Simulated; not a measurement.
A plane-wave DFT run (scalar-relativistic PAW potentials unless the input names others): input and command.

```yaml
crystal:
  lattice:
    - [4.7826831914, 0.0, 0.0]
    - [0.0, 4.7826831914, 0.0]
    - [0.0, 0.0, 4.7826831914]
  atoms:
    - { symbol: Ca, position: [0.5, 0.5, 0.0] }
    - { symbol: Ca, position: [0.0, 0.5, 0.5] }
    - { symbol: Ca, position: [0.5, 0.0, 0.5] }
    - { symbol: Ge, position: [0.0, 0.0, 0.0] }
    - { symbol: O, position: [0.5, 0.5, 0.5] }
basis:
  ecutwfc: 420
kpoints:
  mp_grid: { grid: [8, 8, 8], kspacing: 0.3 }
hamiltonian:
  xc: pbe
scf:
  occupations: { method: gaussian, width: 0.1 }
  max_iter: 100
output:
  forces: true
  eigenvalues: true
  stress: true
```

```bash
dft run input.yaml --threads 1 --pin off --max-ram 2560MiB --backend cpu --events-out ev --progress --plain --runs-dir out
```

**Question.** What is wrong with this input?

**Answer.** The program refuses it, because of a mesh typed together with a spacing (kpoints.mp_grid.kspacing: not typed → 0.3). Without that key it is accepted.

Abridged log:
```
Error: invalid value for `kpoints.mp_grid.kspacing`: mutually exclusive with `grid` — set one or the other
```